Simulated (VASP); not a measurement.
Here is a VASP 6.6.1 calculation.

The input POSCAR:

```
SiC
1.0
    0.0000000000      2.1790000000      2.1790000000
    2.1790000000      0.0000000000      2.1790000000
    2.1790000000      2.1790000000      0.0000000000
Si C
1 1
Direct
    0.0000000000      0.0000000000      0.0000000000
    0.7500000000      0.7500000000      0.7500000000
```

Contents of INCAR.step1:

```
SYSTEM = SiC
PREC = Accurate ; ENCUT = 500
EDIFF = 1E-8 ; ISMEAR = 0
SIGMA = 0.01 ; LREAL = .False.
LASPH = .True. ; NELM = 60
ALGO = Normal ; LWAVE = .True.
LCHARG = .False. ; GGA = PE
KPAR = 4
```

File INCAR.step2:

```
SYSTEM = SiC
PREC = Accurate ; ENCUT = 500
EDIFF = 1E-8 ; ISMEAR = 0
SIGMA = 0.01 ; LREAL = .False.
LASPH = .True. ; NELM = 1
ALGO = Exact ; LWAVE = .True.
LCHARG = .False. ; GGA = PE
NBANDS = 136 ; LOPTICS = .True.
ISTART = 1 ; KPAR = 4
```

INCAR.step3

```
SYSTEM = SiC
PREC = Accurate ; ENCUT = 500
EDIFF = 1E-8 ; ISMEAR = 0
SIGMA = 0.01 ; LREAL = .False.
LASPH = .True. ; ALGO = EVGW0
LWAVE = .False. ; LCHARG = .False.
GGA = PE ; NELMGW = 1
NBANDS = 136 ; ENCUTGW = 200
NOMEGA = 50 ; PRECFOCK = Fast
ISTART = 1 ; NBANDSGW = 12
KPAR = 4
```

Contents of KPOINTS:

```
Automatic mesh
0
Gamma
  6 6 6
  0 0 0
```

Potentials or basis: VASP PAW PBE potentials, release 64 (Si_GW, C_GW).

The run is started by

```sh
$ cat potpaw_PBE.64/Si_GW/POTCAR potpaw_PBE.64/C_GW/POTCAR > POTCAR
$ cp INCAR.step1 INCAR
$ mpirun -np 4 vasp_std > vasp.out
$ cp INCAR.step2 INCAR
$ mpirun -np 4 vasp_std > vasp.out
$ cp INCAR.step3 INCAR
$ mpirun -np 4 vasp_std > vasp.out
```

(1) Estimate the quasiparticle gap.

(2) Estimate the least direct quasiparticle gap.

(3) What does it give for the band gap on the k mesh, mean-field level?

Results:

(1) 2.24 eV.

(2) 5.64 eV.

(3) 1.35 eV, indirect (least direct gap 4.54 eV).

Caveat: bands, screening cutoff and mesh are small and nothing is extrapolated, so the quasiparticle values aren't converged.

**Measured values to compare with.**

“Insight into the structural, elastic and electronic properties of a new orthorhombic 6O-SiC polytype”, 2020, pmc:7200658 quotes, for a bulk crystal of SiC: band gap 2.4 eV (indirect).

Against the measured gap of SiC, 2.4 eV (indirect; quoted in “Insight into the structural, elastic and electronic properties of a new orthorhombic 6O-SiC polytype”, 2020, pmc:7200658), the calculated 2.24 eV is off by -0.16 eV. The value is that of G0W0 on PBE, without temperature or zero-point motion.

Run time: the VASP run behind this (2 atoms in its input) took 72 s (wall time) on 4 MPI ranks of Intel Xeon 6975P-C (Granite Rapids). The host was shared with other jobs.
